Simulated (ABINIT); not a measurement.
Crystal: Ag2S.

```
Ag S
1.0
     0.00000    3.12399    3.12399
     3.12399    0.00000    3.12399
     3.12399    3.12399    0.00000
Ag S
2 1
Direct
  0.25000 0.25000 0.25000
  0.75000 0.75000 0.75000
  0.00000 0.00000 0.00000
```

The cell is a database's computed one.

Base run:

```yaml
Program: ABINIT 10.8.3 (patched build)
Functional: WC
Potentials_or_basis: JTH PAW PBE v2.0
Cutoff: 544 eV
k_mesh: 7 × 7 × 7
Occupations: fermi-dirac, width 0.05 eV
Spin: no spin polarisation
```

Its results: band gap on the k mesh none (metal or under the smearing width); pressure -4.8 GPa.

Question: The run is repeated on the same cell with these changes: functional from WC to SOGGA. What comes out?

Answer: Band gap on the k mesh none (metal or under the smearing width); pressure -6.3 GPa.

Caveats: the PAW data sets were made with another functional, which shifts forces and pressure a little.

Wall time of the runs with 3 atoms in the input: WC band structure, 82 s; SOGGA band structure, 1.7 min. They ran on one thread of Arm Neoverse V1. Launch command: `abinit run.abi > log 2>&1`. Each time covers all that its run computed. The hosts were shared, so the times are rough.
